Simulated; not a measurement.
COS on a (100) slab of ZnS (P6_3mc (No. 186)), 4 planes, outer planes ZnS (top) and ZnS (bottom), 1 a cell of 47.3 Å², relaxed and still whole (its atoms last):

```xyz
19
Lattice="7.5879 0.0000 0.0000 0.0000 6.2355 0.0000 0.0000 0.0000 25.2298" Properties=species:S:1:pos:R:3 pbc="T T T"
Zn    3.7939    6.2005    8.0000
Zn    0.0000    6.2005    8.0000
S     3.7939    3.8698    8.0000
S     0.0000    3.8698    8.0000
Zn    5.6909    3.0827    9.0952
Zn    1.8970    3.0827    9.0952
S     5.6909    0.7521    9.0952
S     1.8970    0.7521    9.0952
Zn    5.6792    6.1655   11.3769
Zn    1.9087    6.1655   11.3769
S     5.6875    3.8167   11.3647
S     1.9004    3.8167   11.3647
Zn    0.0000    2.7190   11.9320
Zn    3.7939    2.7066   11.9330
S     0.0000    0.5789   12.4742
S     3.7939    0.5783   12.5278
O     0.0000    2.3209   15.5485
C     0.0000    1.1804   15.8123
S     0.0000   -0.3435   16.1642
```

All numbers below come from DFT PBE+D3(BJ), scalar-relativistic, plane waves, PAW. Settings: cutoff 420 eV, Γ-centred mesh 2×3×1 on the computed 19-atom cell, Gaussian smearing of 0.05 eV; no spin polarisation. The cell repeats along c with a dipole correction in the vacuum.

It binds with 0.21 eV a molecule against the clean slab and the free molecule (no zero-point or thermal terms); its shortest contact is C–S 3.39 Å. Take first-order desorption with no barrier to adsorption, no reaction on the face and an assumed prefactor of 10^13 s⁻¹.

Q: How long does a molecule stay at 573 K?

A: τ = ν⁻¹·exp(E/k_BT) with k_BT = 0.0494 eV: E/k_BT = 4.3, so τ ≈ 7×10^-12 s. At about one hit a site a second (10⁻⁶ mbar) the coverage is near τ × 1 s⁻¹, so a layer needs more than atmospheric pressure.

Q: Where does its peak lie in a desorption experiment heated at 1 K/s?

A: The peak obeys E/(k_B·T_p²) = (ν/β)·exp(−E/k_BT_p). Solving gives T_p ≈ 79 K (E/k_BT_p = 30.9). An error of 0.1 eV in E moves it by about 38 K, and larger molecules have larger prefactors, which lowers it.

Q: Is this physisorption or chemisorption?

A: The tightest contact, S–S 3.80 Å, is 1.81 times the sum of covalent radii, and deformation and lateral interaction add up to -0.03 eV; under 0.01 e cross the plane between them. This is physisorption.

The clean reference is an ideal cut relaxed in this small cell. Real faces with dangling bonds reconstruct or are passivated, and a lower clean face would weaken the binding, shorten τ and lower T_p.

Wall-clock times, where recorded: PBE+D3(BJ) single point (3 runs, 3 to 19 atoms), 3.5 to 26 s each; PBE+D3(BJ) cell relaxation (4 atoms), 30 s; PBE+D3(BJ) relaxation (5 runs, 3 to 19 atoms), 15 s to 12 min each. They ran on 4 threads of Arm Neoverse V1 or Intel Xeon at 2.7 GHz. Launch command of the longest: `dft run input.yaml --threads 4 --pin off --max-ram 10240MiB --backend cpu --events-out ev --progress --plain --runs-dir out`. The times give a sense of scale, and aren't a controlled comparison. The hosts were shared with other jobs. The program was a development build.
